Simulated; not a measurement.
TiRh: strain energy, fitted

TiRh, P4/mmm, a = 2.949 Å, c = 3.384 Å. The structure is a COD entry; whether it is the stable form wasn't checked. The program: r2SCAN, PAW, 500 eV, Γ-centred 18×18×16 mesh on 2 atoms, Gaussian smearing 0.10 eV; no spin polarisation. Series: shear of c along a, cell held, atoms fixed by symmetry; x is the strain in per cent (engineering shear). y is the free energy over the unstrained cell, V0 = 14.715 Å³/atom. Symmetry makes y even in x.

```
x (%) y (meV/atom)
  0.0          0.00
  1.0          0.24
  2.0          0.97
  3.0          2.18
  4.0          3.88
  6.0             ?
```

**Question.** Fit y = c2 x² + c4 x⁴ to the other rows, turn c2 into a modulus, and predict the missing energy.

**Answer.** Least squares on the rows shown. y = 0.2420 x² + 2.920×10⁻⁵ x⁴. In eV per unit strain² c2 is 2.420; this is the shear stiffness (E = ½ C V0 γ²): 2 × 2.420 × 160.2 / (14.715) = 53 GPa. At x = 6.0 the fit asked for gives 8.75 meV/atom. The run gave 8.82 meV/atom, so the fit is 0.07 meV/atom too low, a small miss on the scale of the series. The form still works here, 50 % of the fitted range beyond its end.

Run times: 6 of the runs behind this (r2SCAN single point; inputs of 2 atoms) took 33 to 99 s of wall time each (median 97 s), on one thread of Arm Neoverse V2. Launch command: `dft run input.yaml --threads 1 --pin off --max-ram 2560MiB --backend cpu --events-out ev --progress --plain --runs-dir out`. The hosts were shared with other jobs. The program was a development build.
